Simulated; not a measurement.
# ZnH2O2: the cost of one run

Program: an electronic-structure code. Level of theory: DFT LDA, scalar-relativistic, plane waves, PAW. These are calculated values, not measurements.

## 1. The system as given

The structure is trigonal, space group P-3m1 (No. 164). The conventional cell has a = 3.239 Å, b = 3.239 Å, c = 4.516 Å, α = 90.00°, β = 90.00°, γ = 120.00°. Zn (site symmetry -3m) is surrounded by 6 O at 2.14 Å. H (site symmetry 3m) has 1 O at 0.98 Å as nearest neighbours. O (site symmetry 3m) has 1 H at 0.98 Å as nearest neighbours.

As a file:

```
CELL_PARAMETERS angstrom
3.23932 0.00000 0.00000
-1.61966 2.80534 0.00000
0.00000 0.00000 4.51600
ATOMIC_POSITIONS crystal
Zn 0.00000 0.00000 0.00000
H 0.66667 0.33333 0.55168
H 0.33333 0.66667 0.44832
O 0.66667 0.33333 0.76781
O 0.33333 0.66667 0.23219
```

Source of the structure: the Materials Project (structure only).

## 2. Quick check of gap, pressure and forces

input.yaml

```yaml
crystal:
  lattice:
    - [3.2393218761, 0.0, 0.0]
    - [-1.6196609381, 2.8053350358, 0.0]
    - [0.0, 0.0, 4.515999]
  atoms:
    - { symbol: Zn, position: [0.0, 0.0, 0.0] }
    - { symbol: H, position: [0.66666667, 0.33333333, 0.551675] }
    - { symbol: H, position: [0.33333333, 0.66666667, 0.448325] }
    - { symbol: O, position: [0.66666667, 0.33333333, 0.767806] }
    - { symbol: O, position: [0.33333333, 0.66666667, 0.232194] }
basis:
  ecutwfc: 420
kpoints:
  mp_grid: { grid: [6, 6, 4] }
hamiltonian:
  xc: lda
scf:
  occupations: { method: gaussian, width: 0.1 }
output:
  forces: true
  stress: true
  eigenvalues: true
```

Q: Estimate wall time and peak memory on 1 thread of an Arm CPU, shared host.

About 1.3 s, with a peak of 0.28 GiB.
